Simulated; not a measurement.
# NaLaS2: the cell at several levels of theory

The task here is to estimate one member of a computed series from the others.

The runs shown are made with an electronic-structure code. PAW datasets, plane waves, zero pressure. No spin polarisation and no zero-point or thermal motion.

## The cell

Space group P4/mmm (No. 123), tetragonal; a = 4.202 Å, c = 5.656 Å in the conventional setting, 24.96 Å³ an atom. Na has 6 S at 2.83–2.97 Å; La has 6 S at 2.83–2.97 Å; S has 2 Na at 2.83 Å and 4 La at 2.97 Å; S has 2 La at 2.83 Å and 4 Na at 2.97 Å.

The structure in full:

```xyz
4
Lattice="4.2020 0.0000 0.0000 0.0000 4.2020 0.0000 0.0000 0.0000 5.6556" Properties=species:S:1:pos:R:3 pbc="T T T"
Na    0.0000    0.0000    0.0000
La    2.1010    2.1010    2.8278
S     0.0000    0.0000    2.8278
S     2.1010    2.1010    0.0000
```

Set-up of the first run:

input.yaml reads:

```yaml
crystal:
  lattice:
    - [4.20197, 0.0, 0.0]
    - [0.0, 4.20197, 0.0]
    - [0.0, 0.0, 5.655611]
  atoms:
    - { symbol: Na, position: [0.0, 0.0, 0.0] }
    - { symbol: La, position: [0.5, 0.5, 0.5] }
    - { symbol: S, position: [0.0, 0.0, 0.5] }
    - { symbol: S, position: [0.5, 0.5, 0.0] }
kpoints:
  mp_grid: { grid: [6, 6, 4] }
hamiltonian:
  xc: pbe
scf:
  occupations: { method: fermi_dirac, width: 0.02 }
relax:
  f_tol: 0.005
  cell: {}
```

The run is started by

```
> dft run input.yaml --threads 2 --pin off --max-ram 2211MiB --backend cpu --events-out ev --progress --plain --runs-dir out
```

Steps of the session up to this table: Relaxing with PBE; Relaxation with r2SCAN; Relaxing with PBEsol; LDA: cell and atoms; Relaxing with HSE06.

One of the session's tables, all rows but one given; the rest of the session is left out.

```
 level  a (Å)  c (Å)  volume (Å³/atom)
   PBE  4.206  5.660            25.031
r2SCAN  4.196  5.653            24.888
PBEsol      ?      ?                 ?
   LDA  4.106  5.564            23.448
 HSE06  4.190  5.641            24.760
```

Estimate the missing values for PBEsol.

The run gave: a (Å): 4.148; c (Å): 5.607; volume (Å³/atom): 24.117. In the column «a (Å)» it lies between LDA (4.106) and HSE06 (4.190).

What this shows: The first relaxation changed the volume by +0.3 % from the start. The volume runs from LDA (least) to PBE (most), a spread of 6.8 %, or 2.2 % in length if all axes shared it alike. The meshes differ: PBE 6×6×4, r2SCAN 6×6×4, PBEsol 6×6×4, LDA 6×6×4, HSE06 4×4×4.

Wall times with 4 atoms in the input: PBEsol relaxation, 7.9 s; LDA relaxation, 10 s; PBE relaxation, 13 s; r2SCAN relaxation, 16 s; HSE06 relaxation, 1.8 min. They ran on 2 threads of Arm Neoverse N1 or Arm Neoverse V2. The times give a sense of scale, and aren't a controlled comparison. The hosts were shared, and the program was a development build.
